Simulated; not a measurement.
All numbers below come from DFT PBE, scalar-relativistic, plane waves, PAW.

Settings: cutoff 420 eV, Γ-centred mesh 8×8×4 on the computed 4-atom cell, Gaussian smearing of 0.02 eV; no spin polarisation.

```xyz
4
Lattice="4.0366 -2.6171 0.0159 4.0366 2.6171 -0.0159 0.0000 -0.0503 8.1208" Properties=species:S:1:pos:R:3 pbc="T T T"
Br    0.1162    0.0000    0.0000
Br    0.0651   -0.0252    4.0604
Cl    3.9459    0.9684    2.1408
Cl    3.9459   -1.0187    5.9800
```

(1) Is this geometry at equilibrium? Which atom feels the largest force?

(2) Give all forces and the stress.

The cell holds chains, and where no dispersion correction was added their binding is poorly described.

Results:

(1) It isn't. Atom 3 (Cl) feels (0.32, 1.24, -0.39) eV/Å, 1.339 eV/Å in size, and symmetry-related atoms feel the same size.

(2)
| atom | Fx | Fy | Fz |
| --- | --- | --- | --- |
| Br1 | -0.336 | 0.000 | 0.000 |
| Br2 | -0.303 | 0.000 | 0.000 |
| Cl3 | 0.320 | 1.240 | -0.391 |
| Cl4 | 0.320 | -1.240 | 0.391 |
Stress (GPa, compression positive):
```
-0.11  0.00  0.00
 0.00 -3.82  1.21
 0.00  1.21 -5.52
```

Time and hardware: the PBE single point behind this (4 atoms in its input) took 48 s on one thread (processor not recorded). The command was `dft run input.yaml --threads 1 --pin off --max-ram 1331MiB --backend cpu --events-out ev --progress --plain --runs-dir out`. The program was a development build.
